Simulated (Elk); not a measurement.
## Bands of K

```yaml
crystal:
  lattice:
    - [4.41442, 0.00000, 0.00000]
    - [-0.00151, 4.41905, 0.00000]
    - [-2.14573, -2.18730, 8.01012]
  atoms:
    - { symbol: K, position: [0.36881, 0.62096, 0.75064] }
    - { symbol: K, position: [0.63119, 0.37904, 0.24936] }
```

Atoms are numbered in the order listed.

Structure from Materials Project entry mp-604325 (possibly hypothetical), not relaxed further.

All numbers below come from DFT, PBE, all-electron APW+lo, Dirac cores, scalar-relativistic bands (Elk 11.2.3 with local patches).

Settings: a Γ-centred 7×7×4 k mesh, Fermi–Dirac smearing of 0.0544 eV, R·Kmax = 8 on the mean sphere radius, lmax = 10, no spin polarisation; local orbitals for empty d or f shells were added to the species files; no run of a second program bears this one out, and levels, gaps and moments can depend on Elk's basis and start.

Points in fractions of the reciprocal vectors of this cell: Γ (0, 0, 0), X (0.5, 0, 0), Y (0, 0.5, 0), Z (0, 0, 0.5), R2 (-0.5, -0.5, 0.5), T2 (0, -0.5, 0.5), U2 (-0.5, 0, 0.5). The path runs Γ–X–Y–Γ–Z–R2–Γ–T2–U2. Energies are in eV from the Fermi level; (×n) counts levels within 4 meV of each other, which need not be degenerate by symmetry.

Question: Metal or insulator at this level of theory?

Answer: No gap opens: metallic or semimetallic.

Question: Tabulate bands 7 to 12, counted from the lowest band of the run, along the path.

Answer: 
| k (1/Å) | point | band 7 | band 8 | band 9 | band 10 | band 11 | band 12 |
| --- | --- | --- | --- | --- | --- | --- | --- |
| 0.00 | Γ | -15.71 | -15.71 | -2.08 | 0.24 | 0.42 | 3.14 |
| 0.12 |  | -15.71 | -15.71 | -2.01 | 0.19 | 0.57 | 3.07 |
| 0.25 |  | -15.71 | -15.71 | -1.82 | 0.19 | 0.87 | 2.76 |
| 0.37 |  | -15.71 | -15.70 | -1.50 | 0.29 | 1.25 | 2.19 |
| 0.49 |  | -15.71 | -15.70 | -1.07 | 0.47 | 1.47 | 1.69 |
| 0.61 |  | -15.71 | -15.70 | -0.54 | 0.70 | 0.80 | 1.55 |
| 0.74 | X | -15.71 | -15.70 | -0.01 | 0.17 | 1.00 | 1.23 |
| 0.86 |  | -15.71 | -15.70 | -0.33 | 0.58 | 0.76 | 1.54 |
| 0.99 |  | -15.71 | -15.71 | -0.63 | 0.50 | 1.15 | 1.95 |
| 1.11 |  | -15.72 | -15.71 | -0.81 | 0.35 | 1.73 | 2.15 |
| 1.24 |  | -15.73 | -15.71 | -0.87 | 0.29 | 1.97 | 2.37 |
| 1.37 |  | -15.72 | -15.71 | -0.81 | 0.34 | 1.73 | 2.14 |
| 1.49 |  | -15.71 | -15.71 | -0.63 | 0.50 | 1.15 | 1.93 |
| 1.62 |  | -15.71 | -15.70 | -0.33 | 0.58 | 0.75 | 1.53 |
| 1.74 | Y | -15.71 | -15.70 | -0.01 | 0.17 | 0.98 | 1.23 |
| 1.87 |  | -15.71 | -15.70 | -0.54 | 0.70 | 0.79 | 1.54 |
| 1.99 |  | -15.71 | -15.70 | -1.07 | 0.46 | 1.46 | 1.68 |
| 2.11 |  | -15.71 | -15.70 | -1.50 | 0.28 | 1.26 | 2.18 |
| 2.23 |  | -15.71 | -15.71 | -1.82 | 0.19 | 0.87 | 2.76 |
| 2.36 |  | -15.71 | -15.71 | -2.01 | 0.19 | 0.57 | 3.07 |
| 2.48 | Γ | -15.71 | -15.71 | -2.08 | 0.24 | 0.42 | 3.14 |
| 2.59 |  | -15.71 | -15.71 | -2.02 | -0.26 | 0.96 | 3.05 |
| 2.70 |  | -15.71 | -15.70 | -1.86 | -0.78 | 1.58 | 2.87 |
| 2.82 |  | -15.70 | -15.70 | -1.59 | -1.23 | 2.16 | 2.60 |
| 2.87 | Z | -15.70 | -15.70 | -1.43 | -1.42 | 2.40 | 2.41 |
| 2.94 |  | -15.70 | -15.70 | -1.48 | -1.33 | 2.32 | 2.49 |
| 3.06 |  | -15.71 | -15.71 | -1.49 | -1.06 | 2.16 | 2.61 |
| 3.19 |  | -15.72 | -15.72 | -1.38 | -0.66 | 2.06 | 2.61 |
| 3.32 |  | -15.72 | -15.72 | -1.13 | -0.16 | 2.01 | 2.50 |
| 3.44 |  | -15.73 | -15.71 | -0.76 | 0.41 | 1.99 | 2.32 |
| 3.57 |  | -15.73 | -15.71 | -0.28 | 1.02 | 1.92 | 2.12 |
| 3.70 |  | -15.73 | -15.71 | 0.28 | 1.53 | 1.89 | 1.92 |
| 3.82 |  | -15.73 | -15.72 | 0.87 | 1.52 | 1.81 | 2.32 |
| 3.95 | R2 | -15.72 | -15.72 | 1.33 | 1.35 | 1.95 | 1.96 |
| 4.07 |  | -15.73 | -15.72 | 0.83 | 1.54 | 1.82 | 2.33 |
| 4.20 |  | -15.73 | -15.71 | 0.17 | 1.67 | 1.82 | 1.97 |
| 4.33 |  | -15.74 | -15.71 | -0.46 | 1.38 | 1.64 | 2.27 |
| 4.45 |  | -15.73 | -15.71 | -1.02 | 1.03 | 1.29 | 2.66 |
| 4.58 |  | -15.72 | -15.71 | -1.47 | 0.76 | 0.87 | 2.85 |
| 4.70 |  | -15.72 | -15.71 | -1.81 | 0.53 | 0.57 | 2.98 |
| 4.83 |  | -15.71 | -15.71 | -2.01 | 0.31 | 0.46 | 3.09 |
| 4.95 | Γ | -15.71 | -15.71 | -2.08 | 0.24 | 0.42 | 3.14 |
| 5.08 |  | -15.71 | -15.71 | -2.01 | 0.19 | 0.57 | 3.07 |
| 5.20 |  | -15.71 | -15.71 | -1.82 | 0.18 | 0.88 | 2.77 |
| 5.32 |  | -15.71 | -15.70 | -1.50 | 0.27 | 1.27 | 2.20 |
| 5.45 |  | -15.71 | -15.70 | -1.07 | 0.45 | 1.47 | 1.70 |
| 5.57 |  | -15.71 | -15.70 | -0.54 | 0.69 | 0.80 | 1.52 |
| 5.69 | T2 | -15.71 | -15.70 | 0.00 | 0.17 | 0.97 | 1.20 |
| 5.81 |  | -15.71 | -15.70 | -0.31 | 0.56 | 0.75 | 1.49 |
| 5.93 |  | -15.71 | -15.71 | -0.59 | 0.50 | 1.09 | 1.89 |
| 6.05 |  | -15.72 | -15.71 | -0.78 | 0.34 | 1.64 | 2.15 |
| 6.17 |  | -15.73 | -15.71 | -0.86 | 0.27 | 1.98 | 2.34 |
| 6.28 |  | -15.72 | -15.71 | -0.83 | 0.29 | 1.88 | 2.20 |
| 6.40 |  | -15.71 | -15.71 | -0.69 | 0.40 | 1.38 | 2.04 |
| 6.52 |  | -15.71 | -15.71 | -0.45 | 0.60 | 0.83 | 1.68 |
| 6.64 |  | -15.71 | -15.70 | -0.13 | 0.34 | 0.87 | 1.30 |
| 6.70 | U2 | -15.71 | -15.70 | 0.00 | 0.19 | 0.96 | 1.20 |

Timing: the Elk run behind this (2 atoms in its input) took 7.8 min of wall time on one thread of Arm Neoverse V1. The command was `OMP_NUM_THREADS=1 elk`. The host was shared with other jobs, which can slow a run.
